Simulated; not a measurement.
# BaPbO3 (Pm-3m): single point with PBE0

Aim: the single point of BaPbO3 with PBE0.

Program: an electronic-structure code. These are calculated values, not measurements. Logs are shortened: lines on timing, memory, paths and dates and some standing lists are left out, and cuts for length are marked.

## Step 1: The crystal as given

It takes space group Pm-3m (No. 221, cubic). The conventional cell has a = 4.362 Å, b = 4.362 Å, c = 4.362 Å, α = 90.00°, β = 90.00°, γ = 90.00°. Pb (site symmetry m-3m) is surrounded by 6 O at 2.18 Å. Around Ba (site symmetry m-3m) lie 12 O at 3.08 Å. Around O (site symmetry 4/mmm) lie 2 Pb at 2.18 Å.

The cell comes from a database or a generator and needn't be the stable form of this composition.

## Step 2: Single point, PBE0

input

```
crystal:
  lattice:
    - [4.362221, 0.0, 0.0]
    - [0.0, 4.362221, 0.0]
    - [0.0, 0.0, 4.362221]
  atoms:
    - { symbol: Pb, position: [0.0, 0.0, 0.0] }
    - { symbol: Ba, position: [0.5, 0.5, 0.5] }
    - { symbol: O, position: [0.5, 0.0, 0.0] }
    - { symbol: O, position: [0.0, 0.0, 0.5] }
    - { symbol: O, position: [0.0, 0.5, 0.0] }
hamiltonian:
  xc: pbe0
  pseudopotentials: { kind: paw }
kpoints:
  mp_grid: { grid: [4, 4, 4] }
scf:
  occupations: { method: fermi_dirac, width: 0.05 }
output:
  forces: true
  stress: true
  eigenvalues: true
  write_density: true
  write_potential: true
  elf: true
  volumetric_format: npy
```

Potentials or basis: built-in PAW.

The program printed:

```text
Warning: output.stress: scf.convergence.dr2_threshold = 1e-7 eV (the SCF's general default) is looser than the 5e-10 eV advised for a printed stress (1e-10 eV for each atom of the cell: 5). What an SCF threshold leaves in a stress goes as its square root, and in the free energy as the threshold itself, and one threshold admits the most on a small cell: of the crystals measured, under no hybrid functional and no lock of the moments, on runs that ended without the residual-converged pass, on stresses that held no estimate of that error, the worst erred by over 100 MPa in a component at 1e-7 eV an atom and by under 5 at 1e-10. Set scf.convergence.dr2_threshold to 5e-10 eV or tighter. The threshold is an SCF's pass mark: one that does not reach it within its budget of iterations ends unconverged, or closes short of it on a stop that the run arms, and scf.convergence.dr2_threshold's page says what that costs each kind of run
Warning: output.stress: scf.exx.energy_threshold = 1e-6 eV is looser than the 5e-8 eV advised for a stress under a hybrid functional (1e-8 eV for each atom of the cell: 5). Every SCF of the exchange loop can meet its threshold on dr2 while the loop round them stops early: no threshold on dr2 bounds what that leaves in the stress. Set scf.exx.energy_threshold to 5e-8 eV or tighter. The threshold is the loop's pass mark: a loop that does not reach it within its budget of cycles ends unconverged, and scf.exx.energy_threshold's page has the law
GPUs: using 1 of 1 available (devices: 1).
Engine: dft, x86_64-unknown-linux-gnu
Pseudopotentials: kind: paw
Pseudopotential: Pb, paw, valence charge 14, recommended cutoff 420 eV (normal), Pb.paw
Pseudopotential: Ba, paw, valence charge 10, recommended cutoff 420 eV (normal), Ba.paw
Pseudopotential: O, paw, valence charge 6, recommended cutoff 420 eV (normal), O.paw
Functional definition: PBE0
  parameter a = 0.25
  parameter kappa = 0.804
  parameter beta = 0.06672455060314922
  exchange = (1 - a)*pbe_x(kappa = kappa, mu = beta*pi^2/3) + a*exact_x
  correlation = pbe_c(beta = beta)
device memory: the entry about to start is reckoned to put 0.7 GiB on a device that reports 78.6 GiB free (of which the cap on the GPU budget leaves the run 18.0 GiB)
GPU FFT provider: cuFFT
GPU libraries: cuBLAS 13.8.2, cuFFT 12.4.0, cuSOLVER 12.3.4
Crystal: 5 atoms, lattice volume = 83.009 Å³
Basis set: ecut = 420 eV, 1647 PW (Γ), exchange–correlation on 60×60×60 points (8 copies of the dense FFT grid, shifted against one another)
Bands: 26, of which v1, the nominal top of the filled ones, is band 21 counted from 1 (20 counted from 0)
Symmetry: 48 space group operations
Space group: Pm-3m (ITA 221), of the structure as read, at distance tolerance 4.4e-5 Å
k-points: 10 of 64
Non-local potential: Pb, projectors of the file, l = 0: 2, l = 1: 2, l = 2: 2, l = 3: 2
Non-local potential: Ba, projectors of the file, l = 0: 3, l = 1: 2, l = 2: 2, l = 3: 2
Non-local potential: O, projectors of the file, l = 0: 2, l = 1: 2, l = 2: 1
PAW form: soft (Blöchl's): semilocal exchange-correlation on the pseudo side does not see the compensation charge
PAW frozen core: Pb, regenerated for the run's functional, and the local potential with it (the file was generated under x = pbe(κ = 0.804, μ = 0.2195149727645171), c = pbe(β = 0.06672455060314922))
PAW frozen core: Ba, regenerated for the run's functional, and the local potential with it (the file was generated under x = pbe(κ = 0.804, μ = 0.2195149727645171), c = pbe(β = 0.06672455060314922))
[... 93 lines left out ...]
preconditioner: auto → none  [insulator: Δε(μ)=2.260 eV  Ē_g=17.577 eV  σ=0.050 eV  W_gap=0.84  n_scr=18 (ndim 8)  ℏωp=25.8 eV  f_vac=0.005  D(μ)=0.56/eV (n_scr^D=0)]
SCF iter   2: F=-19562.842058 eV  HF=-19562.842058 eV  |F-HF|=2.18e-11  |Δ(HF+E_count)|=  4.37e-11  Δρ=1.87e-7  dr2=6.76e-11  ethr=1.00e-12  ⟨swp⟩=3.7  Hψ=582  notcnv=0
SCF 6 converged in 2 iterations: F = -19562.842058 eV  dr2 = 6.76e-11
  Residual-converged pass: ⟨swp⟩=3.9  Hψ=655  notcnv=0  max |occ|·‖R‖ = 4.0e-7 eV (tolerance 4.1e-7 eV)  dr2=7.68e-11  dr2_onsite=2.87e-12  max |Δocc| = 1.2e-13
hybrid outer 5: dexx = +1.808e-10 eV, tail = 1.38e-9 eV, Δε = 3.69e-5 eV (about 3.50e-4 eV left of the loop's levels), ΔF = 1.90e-25 eV/Å (tail 5.52e-25)
hybrid SCF converged: 5 outer / 24 inner (+7 warm-up), last move |dexx| = 1.81e-10 eV, tail = 1.38e-9 eV
Stability not checked: this state was not tested for a lower state beside it, because the functional holds exact exchange (a hybrid, or Hartree-Fock), whose exchange loop this test does not read (fock_operator; see scf.lower_state_search)
Free energy (F): -19562.842058 eV
Frozen-core exchange: fock
Harris-Foulkes:  -19562.842058 eV  (|F-HF|=2.18e-11)
Internal energy: -19562.836943 eV  (E = F + TS)
E sigma→0 (E₀):  -19562.839500 eV
Entropy (-TS):   -0.005116 eV (-1.023 meV/atom)
Fermi energy:    7.430738 eV
--- Per-component energies (eV) ---
  E_band       = -132.618643
  E_kinetic    = 983.955346
  E_local      = -2415.899418  (includes V_loc(G=0)·N_el)
  E_nonlocal   = 552.922301
  E_hartree    = 941.610010
  E_xc         = -467.063577
  E_vxc        = -421.787758  (∫ρ·V_xc dr)
  E_exx        = -125.449772  (= α·E_x^exact, valence–valence)
  E_paw        = -16136.947652  (= ΣΔE_a)
  E_vpaw       = -464.136491  (= ΣTr[D̂ρ^β])
  E_aug_tail   = 0.007078  (compensation charges beyond the density's cutoff)
  E_ewald      = -2896.110772
  E_core_change = 0.139511  (= ΣΔE_core)
  E_smearing   = -0.005116  (= −TS)
  E_closure    = 0.000002  (closes the sum)
  Σ components = -19562.842058   (vs F -19562.842058, Δ=0.00e0)
--- Forces (eV/Å), atoms counted from 1 ---
  atom   1  Pb     0.00000000     0.00000000    -0.00000000
  atom   2  Ba    -0.00000000     0.00000000    -0.00000000
  atom   3  O     -0.00000000     0.00000000     0.00000000
  atom   4  O     -0.00000000    -0.00000000     0.00000000
  atom   5  O     -0.00000000     0.00000000    -0.00000000
  max |Σ_I F_I| component: 3.29e-26 eV/Å
--- Stress (GPa, compression-positive) ---
       -6.853189       0.000000       0.000000
        0.000000      -6.853189       0.000000
        0.000000       0.000000      -6.853189
  P = ⅓ Tr σ = -6.8532 GPa (-68.532 kbar)
--- Band table (eV; the first three rows and the last of 10) ---
  k-point 0: bands = ["-19.8811", "-11.9695", "-11.9695", "-11.7419", "-9.2619", "-9.2619", "-9.2619", "-7.1295", "-7.1295", "-3.9674", "-3.9674", "-3.9674", "2.9757", "2.9757", "2.9757", "5.9554", "5.9554", "5.9554", "6.1206", "6.4308", "6.4308", "6.4308", "13.9327", "13.9327", "15.4534", "16.2096"]
  k-point 1: bands = ["-19.8630", "-11.9654", "-11.9099", "-11.4135", "-9.2816", "-9.2816", "-9.2613", "-7.9711", "-7.1274", "-3.9063", "-3.9063", "-3.8746", "2.2977", "2.9750", "2.9750", "5.1963", "5.6942", "5.8834", "5.8834", "6.2791", "6.2791", "9.6091", "14.6547", "14.7156", "16.3207", "16.5150"]
  k-point 2: bands = ["-19.8448", "-11.9611", "-11.9519", "-10.6517", "-9.3012", "-9.3012", "-9.2607", "-9.0985", "-7.1249", "-3.8436", "-3.8436", "-3.8085", "1.9378", "2.9565", "2.9565", "4.8302", "5.4595", "5.9411", "5.9411", "6.0355", "6.0355", "12.1164", "15.4564", "15.4919", "16.4462", "17.2617"]
  k-point 9: bands = ["-19.7938", "-10.6612", "-10.6612", "-10.6612", "-9.7130", "-9.7130", "-9.3450", "-9.3450", "-9.3450", "-4.2056", "-4.2056", "-4.2056", "-2.3223", "5.4304", "5.4304", "5.4304", "6.8605", "6.8605", "6.8605", "7.3493", "7.3493", "13.9273", "13.9273", "13.9273", "16.0675", "18.0942"]
```

v_z.tsv:

```text
# z_ang	v_es[eV]	v_tot[eV]
# format = dft-planar-average/11
# xc	pbe0
# density_cutoff_ev	1680
# datasets	Pb=:simpson_from_first_knot:soft:fock:shift=0	Ba=:simpson_from_first_knot:soft:fock:shift=0	O=:simpson_from_first_knot:soft:fock:shift=0
# lattice	4.362221000	0.000000000	0.000000000
# lattice	0.000000000	4.362221000	0.000000000
# lattice	0.000000000	0.000000000	4.362221000
# sites	5
# site	82	0.000000000	0.000000000	0.000000000
# site	56	2.181110500	2.181110500	2.181110500
# site	8	2.181110500	0.000000000	0.000000000
# site	8	0.000000000	0.000000000	2.181110500
# site	8	0.000000000	2.181110500	0.000000000
0.000000	-8.664551e-1	-1.141122e1
0.145407	-3.986364e-1	-1.080563e1
0.290815	9.451932e-1	-9.018940e0
0.436222	2.896371e0	-6.391588e0
0.581629	5.371923e0	-3.058977e0
0.727037	7.607260e0	3.075281e-2
[... 22 lines left out ...]
4.071406	9.451932e-1	-9.018940e0
4.216814	-3.986364e-1	-1.080563e1
```

Wall time 19 s (1 × NVIDIA H100 80GB HBM3 with 2 threads of AMD EPYC 7R13 (Zen 3), shared host); peak memory 2.4 GiB.

What came out:

| Quantity | Value |
| --- | --- |
| Free energy | -19562.8421 eV |
| Pressure | -6.9 GPa |
| Band gap on the k mesh | none (metal or under the smearing width) |

Caveat: the k mesh is coarse (spacing up to 0.36 Å⁻¹), so the values aren't converged, least of all with exact exchange; the pressure holds a Pulay correction of +0.3 GPa for the finite cutoff; the PAW data sets come from PBE, with cores solved anew for the run's functional, which leaves a small shift of forces and pressure; the thresholds are loose for stress. The run has no spin-orbit coupling, so splittings on Ba, Pb are missing.
